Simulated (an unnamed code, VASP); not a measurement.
## One calculation of Ag2O, two programs

Contents of INCAR:

```
SYSTEM = Ag2O
PREC     = Accurate       ! precision mode
ENCUT    = 520            ! plane-wave cutoff, eV
EDIFF    = 1E-7           ! SCF threshold, eV
ISMEAR   = -1             ! smearing method
SIGMA    = 0.05           ! smearing width, eV
LREAL    = .False.        ! projectors in reciprocal space
LASPH    = .True.         ! aspherical terms in the spheres
NELM     = 80             ! most SCF steps
ALGO     = Normal         ! electronic algorithm
ISIF     = 2              ! what is computed and relaxed
LWAVE    = .False.        ! write WAVECAR
LCHARG   = .False.        ! write CHGCAR
GGA      = PE             ! functional
NBANDS   = 21             ! bands
```

The input KPOINTS:

```
Automatic mesh
0
Gamma
  10 10 6
  0 0 0
```

Contents of POSCAR:

```
Ag2O
1.0
    3.2785324148      0.0000000000      0.0000000000
   -1.6392662074      2.8392923584      0.0000000000
    0.0000000000      0.0000000000      5.0863864865
Ag O
2 1
Direct
    0.3333333333      0.6666666667      0.7126210000
    0.6666666667      0.3333333333      0.2873790000
    0.0000000000      0.0000000000      0.0000000000
```

Contents of input.yaml:

```yaml
crystal:
  lattice:
    - [3.2785324148, 0.0, 0.0]
    - [-1.6392662074, 2.8392923584, 0.0]
    - [0.0, 0.0, 5.0863864865]
  atoms:
    - { symbol: Ag, position: [0.3333333333, 0.6666666667, 0.712621] }
    - { symbol: Ag, position: [0.6666666667, 0.3333333333, 0.287379] }
    - { symbol: O, position: [0.0, 0.0, 0.0] }
hamiltonian:
  xc: pbe
  pseudopotentials: { kind: paw }
kpoints:
  mp_grid: { grid: [10, 10, 6] }
scf:
  occupations: { method: fermi_dirac, width: 0.05 }
output:
  forces: true
  stress: true
  eigenvalues: true
```

Change from the starting cell: volume scaled by 1.06.

Alike in both runs: task single point; functional PBE; k mesh 10 × 10 × 6; occupations fermi-dirac, width 0.05 eV; no spin polarisation.

|  | VASP | unnamed code |
| --- | --- | --- |
| version | VASP 6.6.1 | unnamed code |
| potentials or method | VASP PAW PBE potentials, release 64 (Ag, O) | unnamed-code PAW |
| plane-wave cutoff (eV) | 520 | 420 |
| valence electrons in the cell | 28 | 44 |

The unnamed code gave:

```
gap on the k mesh at the Fermi level (eV)       : none
pressure (GPa)                                  : -6.0
largest component of the traceless stress (GPa) : 0.96
rms of the force components (eV/Å)              : 0.060
```

Q: What did VASP give for the same quantities?

A: gap on the k mesh at the Fermi level (eV): none; pressure (GPa): -6.2; largest component of the traceless stress (GPa): 1.01; rms of the force components (eV/Å): 0.065.

Atom by atom the forces differ by 0.005 eV/Å (rms over components). A gap of «none» marks a metal or a gap that the smearing closes. The two sets of potentials don't hold the same shells in valence.

Caveats: the pressure holds a Pulay correction of +0.3 GPa for the finite cutoff (unnamed code).

Time and hardware:

|  | VASP | unnamed code |
| --- | --- | --- |
| wall time | not given | 2 s |
| run on | 1 core | 2 threads |
| processor | AMD EPYC 9R45 (Zen 5) | Arm Neoverse V1 |
| launch command | `mpirun -np 1 vasp_std > vasp.out` | `dft run input.yaml --threads 2 --pin off --max-ram 5120MiB --backend cpu --events-out ev --progress --plain --runs-dir out` |

Each time is that of a single run on a host shared with other jobs, which can slow it. A run may also have computed things that aren't shown. The unnamed code was a development build.
